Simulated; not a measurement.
Crystal: GdSi2Rh2.

```xyz
5
Lattice="-2.0271 2.0271 5.0064 2.0271 -2.0271 5.0064 2.0271 2.0271 -5.0064" Properties=species:S:1:pos:R:3 pbc="T T T"
Gd    0.0000    0.0000    0.0000
Rh    2.0271    0.0000    2.5032
Rh    0.0000    2.0271    2.5032
Si    0.0000    0.0000    3.7735
Si    0.0000    0.0000    6.2393
```

The cell is a database's computed one.

```yaml
Program: an electronic-structure code
Task: single point
Functional: PBEsol
Potentials_or_basis: built-in PAW
Cutoff: "420 eV (not typed: the program's choice for these potentials)"
k_mesh: 9 × 9 × 9
Occupations: fermi-dirac, width 0.05 eV
Spin: collinear spin, ferromagnetic start
Starting_moments: "[7.0, 0.6, 0.6, 0.0, 0.0] μB"
```

On this cell: pressure -3.2 GPa; largest force 0.054 eV/Å; net moment 7.12 μB per cell; site moments Gd +6.98; Rh +0.02; Si -0.00 μB; band gap on the k mesh none (metal or under the smearing width).

The same run follows on a disturbed copy (atoms moved at random, drawn with an rms of 0.05 Å):

```
CELL_PARAMETERS angstrom
-2.02712 2.02712 5.00637
2.02712 -2.02712 5.00637
2.02712 2.02712 -5.00637
ATOMIC_POSITIONS crystal
Gd 0.99579 0.00009 0.98916
Rh 0.25369 0.74991 0.50361
Rh 0.75914 0.24917 0.51207
Si 0.39240 0.38810 0.01681
Si 0.62148 0.62021 0.00681
```

Question: What changes?

Answer: The energy (extrapolated to zero smearing) moves by +17.6 meV/atom; pressure -4.3 GPa; largest force 1.183 eV/Å; net moment 7.11 μB per cell; site moments Gd +6.97; Rh +0.01; Si -0.00 μB; band gap on the k mesh none (metal or under the smearing width).

Forces in eV/Å, atoms in the order of the input:
```
Gd   0.163  0.342 -0.237
Rh   0.187  0.224  0.028
Rh   0.020 -0.280  0.191
Si  -0.258 -0.182 -1.140
Si  -0.111 -0.104  1.158
```

Stress tensor (GPa, compression positive):
```
-4.55  0.08 -0.23
 0.08 -4.80  0.01
-0.23  0.01 -3.57
```

Caveats: spin-orbit coupling is left out, which moves the levels of the heavy elements; without U or exact exchange the f levels are misplaced, which can close gaps and shift moments and volumes; the PAW data sets come from PBE, with cores solved anew for the run's functional, which leaves a small shift of forces and pressure.

Time and hardware: of two timed runs behind this (PBEsol single point; inputs of 5 atoms), the shorter took 29 s of wall time and the longer 4 min, on 2 threads of Arm Neoverse V2. Launch command: `dft run input.yaml --threads 2 --pin off --max-ram 5632MiB --backend cpu --events-out ev --progress --plain --runs-dir out`. The hosts were shared with other jobs. The program was a development build.
